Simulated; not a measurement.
## TlF

Computed with an electronic-structure code (plane waves, PAW, 420 eV cutoff): PBE with spin–orbit coupling, two-component spinors, 8×8×8 k-mesh, Gaussian smearing of 0.05 eV. The datasets are the program's generated set soft_2.

```xyz
2
Lattice="0.0000 2.8408 2.8445 2.8328 0.0000 2.8445 2.8328 2.8408 0.0000" Properties=species:S:1:pos:R:3 pbc="T T T"
Tl    0.0000    0.0000    0.0000
F     2.8328    2.8408    2.8445
```

The chain of runs began from a cell as deposited in COD, expanded in volume. The relaxation changed the space group from Fmmm to I4/mmm (read at 0.02 Å), so the results may not describe the measured structure. At a tolerance of 0.15 Å the relaxed cell reads as Fm-3m. The database's entry of this formula in the relaxed cell's space group, I4/mmm, not the entry of the start, has axes of 3.804 × 3.804 × 6.120 Å and 22.14 Å³/atom (1970), the relaxed one 4.020 × 4.020 × 5.666 Å and 22.89.

The cell has space group I4/mmm (read at 0.01 Å). In it the stress is 0.04, -0.04, -0.07, 0.00, 0.00, 0.00 GPa, so the shape isn't fully relaxed, and the largest force component 0.000 eV/Å. Each change below starts from this cell, without further relaxation. Stress is in GPa, positive in compression, in the order xx, yy, zz, yz, xz, xy; energies are counted from the cell above.

Task: What stress follows from an engineering strain of 3 % in xx, atoms carried along?

Result: -1.17, -0.62, -0.66, 0.00, 0.00, 0.00 GPa; the energy changes by 5.2 meV per cell. The gap on the mesh goes from 2.07 eV to 2.15 eV.
The change of the stress over the strain gives a clamped-atom stiffness of about 40 GPa for this component, a secant value that lies under the elastic constant in tension and over it in compression, by several per cent for each per cent of strain.
In a harmonic crystal the energy would rise by V(½Cε² − σ₀ε), with σ₀ the stress of the unstrained cell, = 4.8 meV, close to the run's value; the rest has the sign of the anharmonic part, which a secant stiffness overstates.

1 move too small to change the energy by 0.15 meV is left out.

Semilocal functionals underestimate band gaps, commonly by a third or more.

Stretching TlF along x produces tension on all three axes, with the transverse response roughly half the axial one. The Tl–F contacts along x are lengthened directly, whereas those along y and z keep their length, so the transverse stress comes mainly from longer-range Coulomb forces and more distant neighbours. Both ions sit on inversion centres, which a homogeneous strain preserves. The clamped stiffness therefore already includes any internal relaxation that keeps this symmetry.

The gap widens slightly under tension. This suggests that weaker overlap lowers the antibonding Tl 6s–F 2p states at the valence edge, as is common in compounds of cations with an s² lone pair, though the shift of the Tl 6p conduction states may contribute as well.

The nearly cubic cell differs from the distorted orthorhombic structure known for TlF, in which the lone pair is stereochemically active. The likely cause is the two-atom cell, which can't hold the antiparallel displacements of that structure, so the stiffness belongs to the undistorted arrangement.

Cost: of two timed runs behind this (inputs of 2 atoms), the shorter took 7.9 s of wall time and the longer 45 s, on 4 threads of Arm Neoverse V1. Of these: PBE single point with spin-orbit coupling, 7.9 s. Launch command: `dft run input.yaml --threads 4 --pin off --max-ram 7168MiB --backend cpu --events-out ev --progress --plain --runs-dir out`. The hosts were shared, so the times are rough. The program was a development build.
